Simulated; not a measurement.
# Hf3N4: the cost of one run

Program: an electronic-structure code. Level of theory: DFT LDA, scalar-relativistic, plane waves, PAW. These are calculated values, not measurements.

1 further run of the same task is left out (set aside as unsound or not needed).

### 1 Starting point

The structure is trigonal, space group R-3m (No. 166). The conventional cell has a = 3.360 Å, b = 3.360 Å, c = 24.693 Å, α = 90.00°, β = 90.00°, γ = 120.00°. Hf (site symmetry 3m) has 7 N at 2.01 to 2.53 Å as nearest neighbours. Hf (site symmetry -3m) has 6 N at 2.24 Å as nearest neighbours. N (site symmetry 3m) has 6 Hf at 2.24 to 2.53 Å as nearest neighbours. N (site symmetry 3m) is surrounded by 4 Hf at 2.01 to 2.22 Å.

As a file:

```
Hf N
1.0
     1.68006    0.96998    8.23094
    -1.68006    0.96998    8.23094
     0.00000   -1.93996    8.23094
Hf N
3 4
Direct
  0.22242 0.22242 0.22242
  0.77758 0.77758 0.77758
  0.00000 0.00000 0.00000
  0.62159 0.62159 0.62159
  0.86755 0.86755 0.86755
  0.13245 0.13245 0.13245
  0.37841 0.37841 0.37841
```

It goes back to an entry of the Materials Project, which need not be the stable form.

This cell was relaxed beforehand with the same method: volume 11.50 Å³/atom, gap on the mesh 0.98 eV.

### 2 The scan

Atoms count from 1 in the order of the input.

The energy is mapped over a free internal coordinate and the cell.

- shift of N4 along [0 0 1], its symmetry partners moved as symmetry demands (measured in the relaxed cell): 5 values from −0.24 to 0.24 Å
- volume per atom at fixed shape: 5 values from 10.58 to 12.42 Å³

Nothing else is relaxed (all other coordinates fixed). Energies count from the relaxed crystal. Points are written as (first, second).

### 3 Grid point (0.24 Å, 10.58 Å³)

input.yaml

```yaml
crystal:
  lattice:
    - [1.6339854849, 0.9433819595, 8.0052248124]
    - [-1.6339854849, 0.9433819595, 8.0052248124]
    - [0.0, -1.8867639191, 8.0052248124]
  atoms:
    - { symbol: Hf, position: [0.2224196843, 0.2224196843, 0.2224196843] }
    - { symbol: Hf, position: [0.7775803157, 0.7775803157, 0.7775803157] }
    - { symbol: Hf, position: [0.0, 0.0, 0.0] }
    - { symbol: "N", position: [0.6313507202, 0.6313507202, 0.6313507202] }
    - { symbol: "N", position: [0.8675508447, 0.8675508447, 0.8675508447] }
    - { symbol: "N", position: [0.1324491553, 0.1324491553, 0.1324491553] }
    - { symbol: "N", position: [0.3686492798, 0.3686492798, 0.3686492798] }
basis:
  ecutwfc: 520.0
kpoints:
  mp_grid: { grid: [9, 9, 9] }
hamiltonian:
  xc: lda
  pseudopotentials: { kind: paw, paw: { folder: soft_1 } }
scf:
  occupations: { method: gaussian, width: 0.05 }
output:
  forces: true
  stress: true
  eigenvalues: true
```

On the command line:

```console
$ dft run input.yaml --threads 2 --pin off --max-ram 4096MiB --backend cpu --events-out ev --progress --plain --runs-dir out
```

What time and memory should one allow on 2 threads of Arm Neoverse N1, shared host?

About 32 s, with a peak of 0.61 GiB.
